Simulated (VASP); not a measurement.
Wanted: the native input for a VASP 6.6.1 run.

```yaml
Task: single point
Functional: PBE
Potentials_or_basis: VASP PAW PBE potentials, release 64 (Y_sv, N)
Cutoff: 520 eV
k_mesh: 4 × 4 × 4
Occupations: fermi-dirac, width 0.0861733 eV
Spin: no spin polarisation
Dipole_correction: no
Further_INCAR_settings: ALGO = Normal; EDIFF = 1e-06; NBANDS = 15
```

The structure of YN lies in POSCAR:

```
YN
1.0
    0.0000000000      2.6479930000      2.6479930000
    2.6479930000      0.0000000000      2.6479930000
    2.6479930000      2.6479930000      0.0000000000
Y N
1 1
Direct
    0.0094411126      0.0094411126     -0.0094411126
    0.7500000000      0.7500000000      0.7500000000
```

The cell comes from a database or a generator and needn't be the stable form of this composition.

These files were run (other wordings do the same):

INCAR

```
PREC     = Accurate       # precision mode
ENCUT    = 520            # plane-wave cutoff, eV
EDIFF    = 1E-6           # SCF threshold, eV
ISMEAR   = -1             # smearing method
SIGMA    = 0.08617333262145177 # smearing width, eV
LREAL    = False          # projectors in reciprocal space
LASPH    = True           # aspherical terms in the spheres
NELM     = 100            # most SCF steps
ALGO     = Normal         # electronic algorithm
ISIF     = 2              # what is computed and relaxed
LWAVE    = False          # write WAVECAR
LCHARG   = False          # write CHGCAR
GGA      = PE             # functional
NBANDS   = 15             # bands
```

KPOINTS

```
Automatic mesh
0
Gamma
  4 4 4
```

Potentials or basis: VASP PAW PBE potentials, release 64 (Y_sv, N).

Launch:

```bash
$ cat potpaw_PBE.64/Y_sv/POTCAR potpaw_PBE.64/N/POTCAR > POTCAR
$ mpirun -np 1 vasp_std > vasp.out
```

Results of the run:

The pressure is -1.3 GPa and the largest force is 0.397 eV/Å. The band gap on the k mesh is 2.02 eV, indirect (least direct gap 2.20 eV).

Caveat: the k mesh is coarse (spacing up to 0.51 Å⁻¹), so the values aren't converged.

Wall time 6.6 s on 1 thread of Intel(R) Xeon(R) 6975P-C (Granite Rapids), with other jobs on the host, peak memory 0.17 GiB.
